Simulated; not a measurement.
# SrC2 (I4/mmm): notebook

One crystal, SrC2, is run at these levels: PBEsol; tasks: single point, equation of state.

Program: an electronic-structure code. These are calculated values, not measurements. Logs are shortened: lines on timing, memory, paths and dates and some standing lists are left out, and cuts for length are marked.

### 1 Starting point

It takes space group I4/mmm (No. 139, tetragonal). The conventional cell has a = 4.114 Å, b = 4.114 Å, c = 6.766 Å, α = 90.00°, β = 90.00°, γ = 90.00°. Sr (site symmetry 4/mmm) is surrounded by 10 C at 2.79 to 2.97 Å. C (site symmetry 4mm) is surrounded by 1 C at 1.19 Å.

### 2 Single point, PBEsol, 17.94 Å³/atom (volume scaled by 0.94)

The input, input.yaml:

```yaml
crystal:
  lattice:
    - [-2.0151555635, 2.0151555635, 3.3139398058]
    - [2.0151555635, -2.0151555635, 3.3139398058]
    - [2.0151555635, 2.0151555635, -3.3139398058]
  atoms:
    - { symbol: Sr, position: [0.0, 0.0, 0.0] }
    - { symbol: C, position: [0.588, 0.588, 0.0] }
    - { symbol: C, position: [0.412, 0.412, 0.0] }
hamiltonian:
  xc: pbesol
  pseudopotentials: { kind: paw }
kpoints:
  mp_grid: { grid: [8, 8, 8] }
scf:
  occupations: { method: fermi_dirac, width: 0.05 }
output:
  forces: true
  stress: true
  eigenvalues: true
```

Potentials or basis: built-in PAW.

Started as:

```console
dft run input.yaml --threads 2 --pin off --max-ram 5632MiB --backend cpu --events-out ev --progress --plain --runs-dir out
```

Log:

```text
Warning: RAYON_NUM_THREADS=2 ignored (pool sized by the plan → 2); use --threads N
Engine: dft, x86_64-unknown-linux-gnu
Pseudopotentials: kind: paw
Pseudopotential: Sr, paw, valence charge 10, recommended cutoff 420 eV (normal), Sr.paw
Pseudopotential: C, paw, valence charge 4, recommended cutoff 420 eV (normal), C.paw
Functional definition: PBEsol
  exchange = pbesol_x
  correlation = pbesol_c
Crystal: 3 atoms, lattice volume = 53.830 Å³
Basis set: ecut = 420 eV, 1039 PW (Γ), exchange–correlation on 60×60×60 points (8 copies of the dense FFT grid, shifted against one another)
Bands: 13, of which v1, the nominal top of the filled ones, is band 9 counted from 1 (8 counted from 0)
Symmetry: 16 space group operations
Space group: I4/mmm (ITA 139), of the structure as read, at distance tolerance 3.8e-5 Å
k-points: 59 of 512
Non-local potential: Sr, projectors of the file, l = 0: 3, l = 1: 2, l = 2: 2
Non-local potential: C, projectors of the file, l = 0: 2, l = 1: 2, l = 2: 1
PAW form: soft (Blöchl's): semilocal exchange-correlation on the pseudo side does not see the compensation charge
PAW frozen core: Sr, regenerated for the run's functional, and the local potential with it (the file was generated under x = pbe(κ = 0.804, μ = 0.2195149727645171), c = pbe(β = 0.06672455060314922))
PAW frozen core: C, regenerated for the run's functional, and the local potential with it (the file was generated under x = pbe(κ = 0.804, μ = 0.2195149727645171), c = pbe(β = 0.06672455060314922))
PAW one-centre angular grid: Sr, 110 points (default); XC on 64 Gauss nodes
PAW one-centre angular grid: C, 110 points (default); XC on 64 Gauss nodes
Initial density: superposition of atomic densities (neutral atoms: chi_scale 0, normalization atom), corrected by the library's trained network
Initial wavefunctions: pseudopotential atomic-orbital guess
Functional: x = pbesol(κ = 0.804, μ = 0.12345679012345678), c = pbesol(β = 0.046)
SCF iter   1: F=—  HF=-3984.914918 eV  |F-HF|=—  |Δ(HF+E_count)|=         —  Δρ=5.65e-3  dr2=2.01e-2  ethr=1.77e-3  ⟨swp⟩=7.4  Hψ=5549  notcnv=0
preconditioner: auto → none  [insulator: Δε(μ)=1.578 eV  Ē_g=14.054 eV  σ=0.050 eV  W_gap=1.00  n_scr=14 (ndim 8)  ℏωp=20.2 eV  f_vac=0.000  D(μ)=0.00/eV (n_scr^D=0)  ε∞_Penn≈3.1]
SCF iter   2: F=—  HF=-3984.910425 eV  |F-HF|=—  |Δ(HF+E_count)|=   4.49e-3  Δρ=1.36e-3  dr2=6.81e-4  ethr=1.12e-4  ⟨swp⟩=2.0  Hψ=1698  notcnv=0
SCF iter   3: F=—  HF=-3984.910837 eV  |F-HF|=—  |Δ(HF+E_count)|=   4.12e-4  Δρ=5.85e-4  dr2=1.08e-4  ethr=3.78e-6  ⟨swp⟩=2.6  Hψ=1226  notcnv=0
SCF iter   4: F=—  HF=-3984.911020 eV  |F-HF|=—  |Δ(HF+E_count)|=   1.82e-4  Δρ=2.36e-4  dr2=1.56e-5  ethr=5.99e-7  ⟨swp⟩=2.2  Hψ=1004  notcnv=0
SCF iter   5: F=—  HF=-3984.911054 eV  |F-HF|=—  |Δ(HF+E_count)|=   3.44e-5  Δρ=4.98e-5  dr2=6.84e-7  ethr=8.69e-8  ⟨swp⟩=2.0  Hψ=1012  notcnv=0
SCF iter   6: F=-3984.911056 eV  HF=-3984.911056 eV  |F-HF|=6.57e-9  |Δ(HF+E_count)|=   1.72e-6  Δρ=7.60e-6  dr2=2.47e-8  ethr=5.56e-10  ⟨swp⟩=7.6  Hψ=4305  notcnv=0
SCF 1 converged in 6 iterations: F = -3984.911056 eV  dr2 = 2.47e-8
SCF converged after 6 iterations
Free energy (F): -3984.911056 eV
Harris-Foulkes:  -3984.911056 eV  (|F-HF|=6.57e-9)
Internal energy: -3984.911056 eV  (E = F + TS)
E sigma→0 (E₀):  -3984.911056 eV
Fermi energy:    6.003983 eV
--- Per-component energies (eV) ---
  E_band       = -103.876088
  E_kinetic    = 424.383930
  E_local      = -901.506840  (includes V_loc(G=0)·N_el)
  E_nonlocal   = 262.079796
  E_hartree    = 223.069185
  E_xc         = -266.776993
  E_vxc        = -279.581165  (∫ρ·V_xc dr)
  E_paw        = -2835.353878  (= ΣΔE_a)
  E_vpaw       = -55.389844  (= ΣTr[D̂ρ^β])
  E_aug_tail   = 0.000014  (compensation charges beyond the density's cutoff)
  E_ewald      = -890.982820
  E_core_change = 0.176548  (= ΣΔE_core)
  E_smearing   = -0.000000  (= −TS)
  E_closure    = -0.000000  (closes the sum)
  Σ components = -3984.911056   (vs F -3984.911056, Δ=0.00e0)
--- Forces (eV/Å), atoms counted from 1 ---
  atom   1  Sr     0.00000000     0.00000000     0.00000000
  atom   2  C      0.00000000    -0.00000000     9.32013925
  atom   3  C     -0.00000000     0.00000000    -9.32013925
  max |Σ_I F_I| component: 3.55e-15 eV/Å
--- Stress (GPa, compression-positive) ---
        0.307080       0.000000       0.000000
        0.000000       0.307080       0.000000
        0.000000       0.000000      33.632310
  P = ⅓ Tr σ = 11.4155 GPa (114.155 kbar)
--- Band table (eV; the first three rows and the last of 59) ---
  k-point 0: bands = ["-27.7815", "-9.7974", "-9.7974", "-9.6748", "-7.7321", "2.8203", "3.2356", "3.9093", "3.9093", "8.8755", "8.8755", "9.7084", "10.6999"]
  k-point 1: bands = ["-27.7764", "-9.9291", "-9.8246", "-9.6868", "-7.5504", "2.6703", "3.1057", "3.7664", "3.8249", "8.4295", "9.5135", "10.2792", "11.1671"]
  k-point 2: bands = ["-27.7643", "-10.0984", "-9.8901", "-9.7163", "-7.3582", "2.4359", "2.8963", "3.6935", "3.8831", "7.6216", "11.1309", "11.7283", "11.8381"]
  k-point 58: bands = ["-27.7635", "-9.9528", "-9.8628", "-9.8628", "-7.6003", "1.8212", "3.5810", "3.5810", "5.0675", "8.3586", "11.4651", "12.6694", "12.8170"]
```

Run time: 0.76 s. Hardware: 2 threads of Intel Xeon 6975P-C (Granite Rapids), shared host; peak memory 0.36 GiB.

Results:

```
Free energy            : -3984.9111 eV
Pressure               : 11.4 GPa
Largest force          : 9.320 eV/Å
Band gap on the k mesh : 1.69 eV, indirect (least direct gap 2.50 eV)
```

Caveat: the PAW data sets come from PBE, with cores solved anew for the run's functional, which leaves a small shift of forces and pressure; forces of over 1 eV/Å show positions far from the minimum, so gaps and moduli don't describe the material at rest.

### 3 Single point, PBEsol, 18.32 Å³/atom (volume scaled by 0.96)

Edit input.yaml of step 2 so:

```diff
@@ -2,5 +2,5 @@
   lattice:
-    - [-2.0151555635, 2.0151555635, 3.3139398058]
-    - [2.0151555635, -2.0151555635, 3.3139398058]
-    - [2.0151555635, 2.0151555635, -3.3139398058]
+    - [-2.0293472675, 2.0293472675, 3.337278179]
+    - [2.0293472675, -2.0293472675, 3.337278179]
+    - [2.0293472675, 2.0293472675, -3.337278179]
   atoms:
```

Potentials or basis: built-in PAW.

Started as:

```console
dft run input.yaml --threads 2 --pin off --max-ram 5632MiB --backend cpu --events-out ev --progress --plain --runs-dir out
```

It took 0.74 s on 2 threads of Intel Xeon 6975P-C (Granite Rapids), shared host; peak memory 0.35 GiB.

It converged, with:

| Quantity | Value |
| --- | --- |
| Free energy | -3984.9842 eV |
| Pressure | 9.1 GPa |
| Largest force | 8.368 eV/Å |
| Band gap on the k mesh | 1.73 eV, indirect (least direct gap 2.52 eV) |

Caveat: the PAW data sets come from PBE, with cores solved anew for the run's functional, which leaves a small shift of forces and pressure; forces of over 1 eV/Å show positions far from the minimum, so gaps and moduli don't describe the material at rest.

### 4 Single point, PBEsol, 18.71 Å³/atom (volume scaled by 0.98)

Edit input.yaml of step 3 so:

```diff
@@ -2,5 +2,5 @@
   lattice:
-    - [-2.0293472675, 2.0293472675, 3.337278179]
-    - [2.0293472675, -2.0293472675, 3.337278179]
-    - [2.0293472675, 2.0293472675, -3.337278179]
+    - [-2.0433432082, 2.0433432082, 3.3602946179]
+    - [2.0433432082, -2.0433432082, 3.3602946179]
+    - [2.0433432082, 2.0433432082, -3.3602946179]
   atoms:
```

Started as:

```console
dft run input.yaml --threads 2 --pin off --max-ram 5632MiB --backend cpu --events-out ev --progress --plain --runs-dir out
```

Wall time 0.72 s (2 threads of Intel Xeon 6975P-C (Granite Rapids), shared host); peak memory 0.35 GiB.

Results (log left out):

* Free energy: -3985.0413 eV
* Pressure: 6.9 GPa
* Largest force: 7.469 eV/Å
* Band gap on the k mesh: 1.77 eV, indirect (least direct gap 2.54 eV)

Caveat: the PAW data sets come from PBE, with cores solved anew for the run's functional, which leaves a small shift of forces and pressure; forces of over 1 eV/Å show positions far from the minimum, so gaps and moduli don't describe the material at rest.

### 5 Single point, PBEsol, 19.09 Å³/atom

Edit input.yaml of step 4 so:

```diff
@@ -2,5 +2,5 @@
   lattice:
-    - [-2.0433432082, 2.0433432082, 3.3602946179]
-    - [2.0433432082, -2.0433432082, 3.3602946179]
-    - [2.0433432082, 2.0433432082, -3.3602946179]
+    - [-2.05715, 2.05715, 3.383]
+    - [2.05715, -2.05715, 3.383]
+    - [2.05715, 2.05715, -3.383]
   atoms:
```

Started as:

```console
dft run input.yaml --threads 2 --pin off --max-ram 5632MiB --backend cpu --events-out ev --progress --plain --runs-dir out
```

Run time: 0.72 s. Hardware: 2 threads of Intel Xeon 6975P-C (Granite Rapids), shared host; peak memory 0.35 GiB.

Results (log left out):

* Free energy: -3985.0840 eV
* Pressure: 5.0 GPa
* Largest force: 6.619 eV/Å
* Band gap on the k mesh: 1.81 eV, indirect (least direct gap 2.55 eV)

Caveat: the PAW data sets come from PBE, with cores solved anew for the run's functional, which leaves a small shift of forces and pressure; forces of over 1 eV/Å show positions far from the minimum, so gaps and moduli don't describe the material at rest.

### 6 Single point, PBEsol, 19.47 Å³/atom (volume scaled by 1.02)

Edit input.yaml of step 5 so:

```diff
@@ -2,5 +2,5 @@
   lattice:
-    - [-2.05715, 2.05715, 3.383]
-    - [2.05715, -2.05715, 3.383]
-    - [2.05715, 2.05715, -3.383]
+    - [-2.070773907, 2.070773907, 3.4054046264]
+    - [2.070773907, -2.070773907, 3.4054046264]
+    - [2.070773907, 2.070773907, -3.4054046264]
   atoms:
```

Potentials or basis: built-in PAW.

Started as:

```console
dft run input.yaml --threads 2 --pin off --max-ram 5632MiB --backend cpu --events-out ev --progress --plain --runs-dir out
```

Run time: 0.79 s. Hardware: 2 threads of Intel Xeon 6975P-C (Granite Rapids), shared host; peak memory 0.36 GiB.

Results (log left out):

```
Free energy            : -3985.1134 eV
Pressure               : 3.2 GPa
Largest force          : 5.816 eV/Å
Band gap on the k mesh : 1.84 eV, indirect (least direct gap 2.57 eV)
```

Caveat: the PAW data sets come from PBE, with cores solved anew for the run's functional, which leaves a small shift of forces and pressure; forces of over 1 eV/Å show positions far from the minimum, so gaps and moduli don't describe the material at rest.

### 7 Single point, PBEsol, 19.85 Å³/atom (volume scaled by 1.04)

Edit input.yaml of step 6 so:

```diff
@@ -2,5 +2,5 @@
   lattice:
-    - [-2.070773907, 2.070773907, 3.4054046264]
-    - [2.070773907, -2.070773907, 3.4054046264]
-    - [2.070773907, 2.070773907, -3.4054046264]
+    - [-2.0842208676, 2.0842208676, 3.4275182631]
+    - [2.0842208676, -2.0842208676, 3.4275182631]
+    - [2.0842208676, 2.0842208676, -3.4275182631]
   atoms:
```

Started as:

```console
dft run input.yaml --threads 2 --pin off --max-ram 5632MiB --backend cpu --events-out ev --progress --plain --runs-dir out
```

It took 0.73 s on 2 threads of Intel Xeon 6975P-C (Granite Rapids), shared host; peak memory 0.36 GiB.

It converged, with:

```
Free energy            : -3985.1308 eV
Pressure               : 1.6 GPa
Largest force          : 5.057 eV/Å
Band gap on the k mesh : 1.87 eV, indirect (least direct gap 2.58 eV)
```

Caveat: the PAW data sets come from PBE, with cores solved anew for the run's functional, which leaves a small shift of forces and pressure; forces of over 1 eV/Å show positions far from the minimum, so gaps and moduli don't describe the material at rest.

### 8 Single point, PBEsol, 20.23 Å³/atom (volume scaled by 1.06)

Edit input.yaml of step 7 so:

```diff
@@ -2,5 +2,5 @@
   lattice:
-    - [-2.0842208676, 2.0842208676, 3.4275182631]
-    - [2.0842208676, -2.0842208676, 3.4275182631]
-    - [2.0842208676, 2.0842208676, -3.4275182631]
+    - [-2.0974965176, 2.0974965176, 3.4493501783]
+    - [2.0974965176, -2.0974965176, 3.4493501783]
+    - [2.0974965176, 2.0974965176, -3.4493501783]
   atoms:
@@ -20 +20,5 @@
   eigenvalues: true
+  write_density: true
+  write_potential: true
+  elf: true
+  volumetric_format: npy
```

Started as:

```console
dft run input.yaml --threads 2 --pin off --max-ram 5632MiB --backend cpu --events-out ev --progress --plain --runs-dir out
```

Run time: 0.94 s. Hardware: 2 threads of Intel Xeon 6975P-C (Granite Rapids), shared host; peak memory 0.37 GiB.

The run converged. Its results:

| Quantity | Value |
| --- | --- |
| Free energy | -3985.1371 eV |
| Pressure | 0.2 GPa |
| Largest force | 4.338 eV/Å |
| Band gap on the k mesh | 1.90 eV, indirect (least direct gap 2.60 eV) |

Caveat: the PAW data sets come from PBE, with cores solved anew for the run's functional, which leaves a small shift of forces and pressure; forces of over 1 eV/Å show positions far from the minimum, so gaps and moduli don't describe the material at rest.

### 9 Equation of state, PBEsol

Potentials or basis: built-in PAW.

This step only gathers the single runs of the series.

What came out:

* Equilibrium volume: 20.28 Å³/atom (rough: see the caveat)
* Bulk modulus at fixed shape and positions: 74 GPa (rough)

Energy against volume, from the lowest point:
```csv
volume (Å³/atom),energy (meV/atom)
17.943,75.36
18.325,50.99
18.707,31.94
19.089,17.73
19.470,7.91
19.852,2.10
20.234,0.00
```

Caveat: the minimum lies near or beyond the end of the volumes run; the cell was scaled at fixed shape and fractional positions, which overstates the stiffness of a crystal with free parameters, most of all of layers and chains.
